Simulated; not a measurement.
SnPt:

```xyz
4
Lattice="4.1014 0.0000 0.0000 -2.0507 3.5519 0.0000 0.0000 0.0000 5.4405" Properties=species:S:1:pos:R:3 pbc="T T T"
Pt    0.0000    0.0000    2.7203
Pt    0.0000    0.0000    0.0000
Sn    2.0507    1.1840    4.0804
Sn    0.0000    2.3679    1.3601
```

Base run:

- Program: an electronic-structure code
- Functional: BLYP
- Potentials or basis: built-in PAW
- Cutoff: 420 eV (not typed: the program's choice for these potentials)
- k mesh: 8 × 8 × 5
- Occupations: fermi-dirac, width 0.05 eV
- Spin: no spin polarisation

Its results: band gap on the k mesh none (metal or under the smearing width); pressure 15.9 GPa.

The run is repeated on the same cell with these changes: functional from BLYP to revPBE. What comes out?

Band gap on the k mesh none (metal or under the smearing width); pressure 9.7 GPa.

Caveats: spin-orbit coupling is left out, which moves the levels of the heavy elements; the PAW data sets come from PBE, with cores solved anew for the run's functional, which leaves a small shift of forces and pressure; so large a pressure means that the cell lies far from this level's equilibrium, or that cutoff or potentials fall short (some runs).

Wall time of the runs with 4 atoms in the input: BLYP band structure, 9.8 s; revPBE band structure, 15 s. They ran on one thread of Intel Xeon at 2.3 GHz. This isn't a like-for-like benchmark. The hosts were shared with other jobs. The program was a development build.
